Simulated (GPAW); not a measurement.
FeGe:

```
Ge Fe
1.0
     4.99760    0.00000    0.00000
    -2.49880    4.32805    0.00000
     0.00000    0.00000    4.11576
Ge Fe
3 3
Direct
  0.66667 0.33333 0.50000
  0.33333 0.66667 0.50000
  0.00000 0.00000 0.00000
  0.00000 0.50000 0.00000
  0.50000 0.50000 0.00000
  0.50000 0.00000 0.00000
```

The cell is a database's computed one.

| Quantity | Value |
| --- | --- |
| Program | GPAW 26.7.0 |
| Task | relaxation of cell and atoms |
| Functional | RPBE |
| Dispersion | D4 |
| Potentials or basis | the program's PAW data sets (release 1.2.1) made for this functional |
| Cutoff | 600 eV |
| Basis | pw |
| k mesh | 4 × 4 × 4 |
| Occupations | fermi-dirac, width 0.05 eV |
| Spin | collinear spin, ferromagnetic start |
| Starting moments | [0.0, 0.0, 0.0, 3.0, 3.0, 3.0] μB |

At the start: pressure -6.0 GPa; volume 14.84 Å³/atom.

Problem. Where does the relaxation end?

Solution. Over 6 steps the energy falls by 13.3 meV/atom and the volume is 14.09 Å³/atom (-5.0 %); space group P6/mmm (No. 191, to 0.05 Å); moment 4.20 μB per cell.

Step by step:
```
step  energy change (eV)  largest force (eV/Å)  pressure (GPa)  volume (Å³)
   1              0.0000                0.0000           -6.00        89.02
   2             -0.0121                0.0000           -5.59        88.67
   3             -0.0765                0.0001            0.97        84.26
   4             -0.0792                0.0001           -0.08        84.86
   5             -0.0793                0.0001           -0.06        84.83
   6             -0.0797                0.0002            0.06        84.54
```

Final structure:
```
Ge Fe
1.0
     4.92944    0.00001    0.00000
    -2.46471    4.26902    0.00000
     0.00000    0.00000    4.01753
Ge Fe
3 3
Direct
  0.66667 0.33333 0.50000
  0.33333 0.66667 0.50000
  0.00000 0.00000 0.00000
  0.00000 0.50000 0.00000
  0.50000 0.50000 0.00000
  0.50000 0.00000 0.00000
```

Caveat: the k mesh is coarse (spacing up to 0.38 Å⁻¹), so the values aren't converged; each step starts from the last one's moments, so a moment once lost doesn't come back; the real-space grid changes only in steps as the cell moves; pairwise dispersion overbinds metals, which lowers pressure and volume.

Time and hardware: the RPBE+D4 cell relaxation behind this (6 atoms in its input) took 12 min on one thread of Arm Neoverse V1. The host was shared with other jobs.
